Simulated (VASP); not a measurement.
Sr3SnO:

```
CELL_PARAMETERS angstrom
5.12000 0.00000 0.00000
0.00000 5.12000 0.00000
0.00000 0.00000 5.12000
ATOMIC_POSITIONS crystal
Sn 0.00000 0.00000 0.00000
Sr 0.50000 0.50000 0.00000
Sr 0.50000 0.00000 0.50000
Sr 0.00000 0.50000 0.50000
O 0.50000 0.50000 0.50000
```

| Property | Result |
| --- | --- |
| Program | VASP 6.6.1 |
| Task | relaxation of cell and atoms |
| Functional | PBEsol |
| Dispersion | D3(BJ) |
| Potentials or basis | VASP PAW PBE potentials, release 64 (Sn_d, Sr_sv, O) |
| Cutoff | 600 eV |
| k mesh | 5 × 5 × 5 |
| Occupations | fermi-dirac, width 0.05 eV |
| Spin | no spin polarisation |

At the start: pressure -2.6 GPa; volume 26.84 Å³/atom.

How do energy, volume and symmetry change on relaxing?

Over 3 steps the energy falls by 11.9 meV/atom and the volume is 25.44 Å³/atom (-5.2 %); space group Pm-3m (No. 221, to 0.05 Å).

Step by step:
| step | energy change (eV) | largest force (eV/Å) | pressure (GPa) | volume (Å³) |
| --- | --- | --- | --- | --- |
| 1 | 0.0000 | 0.0000 | -2.58 | 134.22 |
| 2 | -0.0575 | 0.0000 | 0.52 | 126.00 |
| 3 | -0.0594 | 0.0000 | 0.00 | 127.18 |

Final structure:
```yaml
crystal:
  lattice:
    - [5.02895, 0.00000, 0.00000]
    - [0.00000, 5.02895, 0.00000]
    - [0.00000, 0.00000, 5.02895]
  atoms:
    - { symbol: Sn, position: [0.00000, 0.00000, 0.00000] }
    - { symbol: Sr, position: [0.50000, 0.50000, 0.00000] }
    - { symbol: Sr, position: [0.50000, 0.00000, 0.50000] }
    - { symbol: Sr, position: [0.00000, 0.50000, 0.50000] }
    - { symbol: O, position: [0.50000, 0.50000, 0.50000] }
```

Caveat: the PAW data sets were made with another functional, which shifts forces and pressure a little; pairwise dispersion overbinds metals, which lowers pressure and volume.

Time and hardware: the PBEsol+D3(BJ) cell relaxation behind this (5 atoms in its input) needed 62 s of wall time on one MPI rank of Intel Xeon 6975P-C (Granite Rapids). Launch command: `mpirun -np 1 vasp_std > vasp.out`. The host was shared with other jobs, which can slow a run.
